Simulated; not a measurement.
Input and command of a plane-wave DFT calculation:

```yaml
crystal:
  lattice:
    - [1.5029559736, 0.8677320359, 4.7426404652]
    - [-1.5029559736, 0.8677320359, 4.7426404652]
    - [0.0, -1.7354640718, 4.7426404652]
  atoms:
    - { symbol: W, position: [0.0, 0.0, 0.0] }
    - { symbol: "N", position: [0.2601970752, 0.2601970752, 0.2601970752] }
    - { symbol: "N", position: [0.7398029248, 0.7398029248, 0.7398029248] }
basis:
  ecutwfc: 420
kpoints:
  mp_grid: { grid: [12, 12, 12] }
hamiltonian:
  xc: pbe
  dispersion: d3bj
scf:
  occupations: { method: gaussian, width: 0.01 }
output:
  forces: true
  stress: true
  eigenvalues: true
relax:
  adjacent_minimum: "off"
  f_tol: 0.001
  max_steps: 60
  cell: { stress_tol: 0.01 }
```

```bash
dft run input.yaml --threads 1 --pin off --max-ram 3072MiB --backend cpu --events-out ev --progress --plain --runs-dir out
```

Processor: Intel(R) Xeon(R) Processor @ 2.50GHz (Skylake/Cascade Lake), 1 thread, on a host shared with other jobs.

Q: How long does it run, and how much memory does it take?

A: About 44 s on 1 thread of Intel(R) Xeon(R) Processor @ 2.50GHz (Skylake/Cascade Lake) (shared host), peak memory 0.43 GiB. It solves 16 bands at 189 k points (the mesh reduced by the symmetry that the task leaves, which can be less than the crystal's) with about 693 plane waves (on the last cell), in 18 SCF iterations over 3 ionic steps.
